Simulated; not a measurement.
Input, command and steps of a relaxation.

```yaml
crystal:
  lattice:
    - [4.54939447, 0.0, 0.0]
    - [0.0, 4.54939447, 0.0]
    - [0.0, 0.0, 4.54939447]
  atoms:
    - { symbol: Cr, position: [0.25, 0.0, 0.5] }
    - { symbol: Cr, position: [0.75, 0.0, 0.5] }
    - { symbol: Cr, position: [0.0, 0.5, 0.25] }
    - { symbol: Cr, position: [0.0, 0.5, 0.75] }
    - { symbol: Cr, position: [0.5, 0.75, 0.0] }
    - { symbol: Cr, position: [0.5, 0.25, 0.0] }
    - { symbol: Ge, position: [0.0, 0.0, 0.0] }
    - { symbol: Ge, position: [0.5, 0.5, 0.5] }
basis:
  ecutwfc: 420
kpoints:
  mp_grid: { grid: [4, 4, 4] }
hamiltonian:
  xc: pbe
scf:
  occupations: { method: gaussian, width: 0.1 }
  lower_state_search: "off"
output:
  forces: true
  stress: true
  eigenvalues: true
relax:
  adjacent_minimum: "off"
  f_tol: 0.04
  max_steps: 70
  cell: { stress_tol: 0.4 }
```

```bash
dft run input.yaml --threads 1 --pin off --max-ram 2560MiB --backend cpu --events-out ev --progress --plain --runs-dir out
```

Level of theory: DFT PBE, scalar-relativistic, plane waves, PAW.

Of 4 frames 4 are shown, positions in Å and forces in eV/Å; the SCF threshold varies from step to step. Steps run on the plane waves of an earlier cell, with a Pulay correction in the pressure. The basis is chosen afresh for the last frame, the zero of the energies, and at times for earlier ones too; energy and pressure step there, also at an unchanged geometry.

```xyz
8
Lattice="4.5494 0.0000 0.0000 0.0000 4.5494 0.0000 0.0000 0.0000 4.5494" Properties=species:S:1:pos:R:3:forces:R:3 pbc="T T T" step=1 free_energy_over_end_meV_per_atom=4.69 pressure_GPa=5.58
Cr    1.1373    0.0000    2.2747    0.0000    0.0000    0.0000
Cr    3.4120    0.0000    2.2747    0.0000    0.0000    0.0000
Cr    0.0000    2.2747    1.1373    0.0000    0.0000    0.0000
Cr    0.0000    2.2747    3.4120    0.0000    0.0000    0.0000
Cr    2.2747    3.4120    0.0000    0.0000    0.0000    0.0000
Cr    2.2747    1.1373    0.0000    0.0000    0.0000    0.0000
Ge    0.0000    0.0000    0.0000    0.0000    0.0000    0.0000
Ge    2.2747    2.2747    2.2747    0.0000    0.0000    0.0000
8
Lattice="4.5790 0.0000 0.0000 0.0000 4.5790 0.0000 0.0000 0.0000 4.5790" Properties=species:S:1:pos:R:3:forces:R:3 pbc="T T T" step=2 free_energy_over_end_meV_per_atom=0.25 pressure_GPa=0.83
Cr    1.1448    0.0000    2.2895    0.0000    0.0000    0.0000
Cr    3.4343    0.0000    2.2895    0.0000    0.0000    0.0000
Cr    0.0000    2.2895    1.1448    0.0000    0.0000    0.0000
Cr    0.0000    2.2895    3.4343    0.0000    0.0000    0.0000
Cr    2.2895    3.4343    0.0000    0.0000    0.0000    0.0000
Cr    2.2895    1.1448    0.0000    0.0000    0.0000    0.0000
Ge    0.0000    0.0000    0.0000    0.0000    0.0000    0.0000
Ge    2.2895    2.2895    2.2895    0.0000    0.0000    0.0000
8
Lattice="4.5843 0.0000 0.0000 0.0000 4.5843 0.0000 0.0000 0.0000 4.5843" Properties=species:S:1:pos:R:3:forces:R:3 pbc="T T T" step=3 free_energy_over_end_meV_per_atom=0.16 pressure_GPa=0.03
Cr    1.1461    0.0000    2.2921    0.0000    0.0000    0.0000
Cr    3.4382    0.0000    2.2921    0.0000    0.0000    0.0000
Cr    0.0000    2.2921    1.1461    0.0000    0.0000    0.0000
Cr    0.0000    2.2921    3.4382    0.0000    0.0000    0.0000
Cr    2.2921    3.4382    0.0000    0.0000    0.0000    0.0000
Cr    2.2921    1.1461    0.0000    0.0000    0.0000    0.0000
Ge    0.0000    0.0000    0.0000    0.0000    0.0000    0.0000
Ge    2.2921    2.2921    2.2921    0.0000    0.0000    0.0000
8
Lattice="4.5843 0.0000 0.0000 0.0000 4.5843 0.0000 0.0000 0.0000 4.5843" Properties=species:S:1:pos:R:3:forces:R:3 pbc="T T T" step=4 free_energy_over_end_meV_per_atom=0.00 pressure_GPa=0.04
Cr    1.1461    0.0000    2.2921    0.0000    0.0000    0.0000
Cr    3.4382    0.0000    2.2921    0.0000    0.0000    0.0000
Cr    0.0000    2.2921    1.1461    0.0000    0.0000    0.0000
Cr    0.0000    2.2921    3.4382    0.0000    0.0000    0.0000
Cr    2.2921    3.4382    0.0000    0.0000    0.0000    0.0000
Cr    2.2921    1.1461    0.0000    0.0000    0.0000    0.0000
Ge    0.0000    0.0000    0.0000    0.0000    0.0000    0.0000
Ge    2.2921    2.2921    2.2921    0.0000    0.0000    0.0000
```

It took 10 s on 1 thread of Intel(R) Xeon(R) 6975P-C (Granite Rapids) (shared host), peak memory 0.43 GiB.

The k mesh is coarse. Spin polarisation was left out, and a magnetic state may lie lower.